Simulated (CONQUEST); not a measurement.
Runs of CONQUEST 1.3 on CaH2O2 (Portlandite). It takes space group P-3m1 (No. 164, trigonal). Conventional cell: a = 3.589 Å, b = 3.589 Å, c = 4.911 Å, α = 90.00°, β = 90.00°, γ = 120.00°. Ca (site symmetry -3m) has 6 O at 2.37 Å as nearest neighbours. O (site symmetry 3m) is surrounded by 1 H at 0.95 Å. Around H (site symmetry 3m) lie 1 O at 0.95 Å. 

```csv
level,potentials or basis,spin,cell,k mesh,smearing,other keys,gap on the mesh (eV),pressure (GPa),moment (μB),largest force (eV/Å)
PBEsol,"PseudoDojo NC PBE, DZP, grid cutoff 120 Ha","collinear, antiferromagnetic start",edges of the box strained at random at fixed volume,5 × 4 × 3,methfessel-paxton of order 1 0.05 eV,-,4.05,3.6,0.00,3.20
B86bPBE,"PseudoDojo NC PBE, DZ, grid cutoff 120 Ha","collinear, random start",volume scaled by 0.8,5 × 4 × 3,fermi-dirac 0.027 eV,-,4.97,(a),0.00,6.81
SOGGA,"PseudoDojo NC PBEsol, DZP, grid cutoff 120 Ha",off,as given,5 × 4 × 3,fermi-dirac 0.1 eV,-,(b),0.8,-,1.60
PBEsol,"PseudoDojo NC PBEsol, DZP, multi-site functions of range 8 bohr, grid cutoff 200 Ha",off,"atoms moved at random, drawn with an rms of 0.05 Å",8 × 6 × 5,methfessel-paxton of order 1 0.1 eV,SC.WaveDependentMetric = T; SC.LinearMixingFactor = 0.7,4.45,-2.5,-,1.77
```

Alike in all rows: task single point.

Fill in the values left out.

(a) 48.4; (b) 4.08.

Caveats: an odd mesh through Γ misses points on the zone boundary, where band edges often lie; the basis of atomic orbitals isn't converged, which shifts pressures, moduli and gaps; the potentials were made for another functional, which shifts forces and pressure (some runs); the atomic basis is small (some runs); multi-site functions contract the basis, which raises the energy a little and makes forces and stress less exact (some runs); the box holds several primitive cells, so bands are folded and the points are those of the box's own zone (some runs).

Runs at the PBE level aren't shown here.

Wall-clock times: B86bPBE single point, 42 s; SOGGA single point, 51 s; PBEsol single point (2 runs), 91 s to 2 min each. They ran on one thread of AMD EPYC 9R45 (Zen 5). Launch command: `Conquest`. This isn't a like-for-like benchmark. The hosts were shared with other jobs.
